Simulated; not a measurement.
## SnS: relaxation of cell and atoms with PBE0+D3(BJ)

The system is SnS.

```xyz
2
Lattice="0.0000 2.9000 2.9000 2.9000 0.0000 2.9000 2.9000 2.9000 0.0000" Properties=species:S:1:pos:R:3 pbc="T T T"
Sn    2.9000    2.9000    2.9000
S     0.0000    0.0000    0.0000
```

Measurements of this composition are mostly on another form, of space group No. 62.

```yaml
Program: an electronic-structure code
Task: relaxation of cell and atoms
Functional: PBE0
Dispersion: D3(BJ)
Potentials_or_basis: built-in PAW
Cutoff: "420 eV (not typed: the program's choice for these potentials)"
k_mesh: 5 × 5 × 5
Occupations: gaussian, width 0.025 eV
Spin: no spin polarisation
```

```json
{"Relaxed volume": "23.43 Å³/atom", "Relaxed cell": "a = 4.047 Å, b = 4.047 Å, c = 4.047 Å, α = 60.00°, β = 60.00°, γ = 60.00°", "Space group after relaxing (to 0.05 Å)": "Fm-3m (No. 225)", "Energy gained by relaxing": "7.2 meV/atom", "Ionic steps": "5", "Pressure after relaxing": "0.0 GPa"}
```

The path:
```tsv
step	energy change (eV)	largest force (eV/Å)	volume (Å³)
1	0.0000	0.0000	48.78
2	-0.0100	0.0000	45.80
3	-0.0147	0.0000	46.93
4	-0.0147	0.0000	46.87
5	-0.0143	0.0000	46.87
```

Final structure:
```
Sn S
1.0
     0.00000    2.86161    2.86161
     2.86161    0.00000    2.86161
     2.86161    2.86161    0.00000
Sn S
1 1
Direct
  0.50000 0.50000 0.50000
  0.00000 0.00000 0.00000
```

Levels at points of the mesh, in eV from the Fermi level:
```
           k point  band 8  band 9  band 10  band 11  band 12
(0.00, 0.00, 0.00)   -4.26   -4.26    -4.26     5.50     5.50
```

Wall time 69 s on 1 thread of INTEL(R) XEON(R) PLATINUM 8581C CPU @ 2.30GHz (Emerald Rapids), on a shared host, peak memory 0.94 GiB.

Caveat: this odd mesh misses L, where the gap lies, so gap, dielectric constants and Born charges aren't listed; the plane-wave basis is chosen anew once the cell has moved, so the energies of steps on either side of that aren't comparable; the PAW data sets come from PBE, with cores solved anew for the run's functional, which leaves a small shift of forces and pressure.
